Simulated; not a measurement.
**Debugging a calculation of TiAl3**

The input below was meant for crystalline TiAl3, with r2SCAN, plane waves and PAW.

```yaml
crystal:
  lattice:
    - [2.839677, 0.0, 0.0]
    - [0.0, 4.681264, 0.0]
    - [0.0, 0.0, 4.900742]
  atoms:
    - { symbol: Ti, position: [0.0, 0.5, 0.165916] }
    - { symbol: Al, position: [0.5, 0.5, 0.667271] }
    - { symbol: Al, position: [0.5, 0.0, 0.330912] }
    - { symbol: Al, position: [0.0, 0.0, 0.8359] }
basis:
  ecutwfc: 500
kpoints:
  mp_grid: { grid: [14, 10, 10] }
hamiltonian:
  xc: r2scan
scf:
  occupations: { method: gaussian, width: 0.1 }
output:
  forces: true
  stress: true
  eigenvalues: true
magnetization:
  spin_orbit: true
```

Command:

```bash
dft run input.yaml --threads 1 --pin off --max-ram 2560MiB --backend cpu --events-out ev --progress --plain --runs-dir out
```

The program printed:

```text
Error: inconsistent input (magnetization.spin_orbit, magnetization.noncollinear): true requires noncollinear: true — spin–orbit coupling acts on 2-spinor wavefunctions; set both flags
```

**Question.** Which fault does the input hold?
A. No spin polarisation on a magnet
B. A cutoff far under the potentials' need
C. Starting moments far too small
D. A charge on a gapped cell under fixed occupations
E. Spin-orbit coupling without non-collinear spin

**Answer.** E. The coupling acts on two-component spinors. The cure is the spin-orbit key removed, as no coupling was intended (to keep it, non-collinear spin must be switched on).

Fix:

```diff
-magnetization:
-  spin_orbit: true
```

Result of the mended run: a pressure of -2.17 GPa, a largest force of 0.040 eV/Å, no gap.

Time of the mended run: 2 min on 1 thread of Intel(R) Xeon(R) Processor @ 2.50GHz (Skylake/Cascade Lake) (shared host), peak memory 0.76 GiB.

This form isn't the usual stable structure of the compound.